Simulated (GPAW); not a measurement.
BaPbO3:

```
Pb Ba O
1.0
     4.36222    0.00000    0.00000
     0.00000    4.36222    0.00000
     0.00000    0.00000    4.36222
Pb Ba O
1 1 3
Direct
  0.00000 0.00000 0.00000
  0.50000 0.50000 0.50000
  0.50000 0.00000 0.00000
  0.00000 0.00000 0.50000
  0.00000 0.50000 0.00000
```

The cell comes from a database or a generator and needn't be the stable form of this composition.

- Program: GPAW 26.7.0
- Task: relaxation of cell and atoms
- Functional: PBEsol
- Dispersion: D3(BJ)
- Potentials or basis: PAW data sets generated in the run's folder for this functional
- Cutoff: 800 eV
- Basis: pw
- k mesh: 6 × 6 × 6
- Occupations: fermi-dirac, width 0.05 eV
- Spin: no spin polarisation

At the start: pressure -8.2 GPa; volume 16.60 Å³/atom.

Question: Where does the relaxation end?

Answer: Over 5 steps the energy falls by 35.9 meV/atom and the volume is 15.31 Å³/atom (-7.8 %); space group Pm-3m (No. 221, to 0.05 Å).

Step by step:
| step | energy change (eV) | largest force (eV/Å) | pressure (GPa) | volume (Å³) |
| --- | --- | --- | --- | --- |
| 1 | 0.0000 | 0.0000 | -8.16 | 83.01 |
| 2 | -0.0293 | 0.0000 | -7.58 | 82.41 |
| 3 | -0.1737 | 0.0000 | 1.70 | 75.56 |
| 4 | -0.1794 | 0.0000 | -0.23 | 76.68 |
| 5 | -0.1795 | 0.0000 | 0.00 | 76.55 |

Final structure:
```
CELL_PARAMETERS angstrom
4.24594 0.00000 0.00000
0.00000 4.24594 0.00000
0.00000 0.00000 4.24594
ATOMIC_POSITIONS crystal
Pb 0.00000 0.00000 0.00000
Ba 0.50000 0.50000 0.50000
O 0.50000 0.00000 0.00000
O 0.00000 0.00000 0.50000
O 0.00000 0.50000 0.00000
```

Caveat: the real-space grid changes only in steps as the cell moves; pairwise dispersion overbinds metals, which lowers pressure and volume.

Timing: the PBEsol+D3(BJ) cell relaxation behind this (5 atoms in its input) needed 6.7 min of wall time on one thread of Arm Neoverse N1. The host was shared, so the time is rough.
